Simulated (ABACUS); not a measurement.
Input of an ABACUS 3.10.1 run:

File INPUT:

```
INPUT_PARAMETERS
suffix              SrTl
calculation         scf
basis_type          pw
pseudo_dir          ./
symmetry            1
dft_functional      pbe
ecutwfc             68
pseudo_rcut         10
nspin               1
nbands              16
ks_solver           dav
smearing_method     fd
smearing_sigma      0.00367493
scf_thr             1e-08
scf_nmax            100
mixing_type         broyden
mixing_beta         0.7
cal_force           1
cal_stress          1
kpar                4
```

The input STRU:

```
ATOMIC_SPECIES
Tl 204.3800 Tl.upf
Sr 87.6200 Sr.upf

LATTICE_CONSTANT
1.8897261246

LATTICE_VECTORS
4.0320000000 0.0000000000 0.0000000000
0.0000000000 4.0320000000 0.0000000000
0.0000000000 0.0000000000 4.0320000000

ATOMIC_POSITIONS
Direct

Tl
0.0
1
0.5000000000 0.5000000000 0.5000000000 1 1 1

Sr
0.0
1
0.0000000000 0.0000000000 0.0000000000 1 1 1
```

KPT

```
K_POINTS
0
Gamma
7 7 7 0 0 0
```

Potentials or basis: PseudoDojo NC SR 0.4.1 PBE standard, plane waves.

Launch:

```bash
$ OMP_NUM_THREADS=1 mpirun -np 4 abacus > log
```

Problem. Estimate the band gap on the k mesh.

Solution. None (metal or under the smearing width).

Problem. What does it give for the pressure?

Solution. 1.4 GPa.

The run has no spin-orbit coupling, so splittings on Tl are missing.

Timing: the PBE single point behind this (2 atoms in its input) took 3.9 s (wall time) on 4 MPI ranks of Intel Xeon Platinum 8581C (Emerald Rapids). The host was shared with other jobs, which can slow a run.
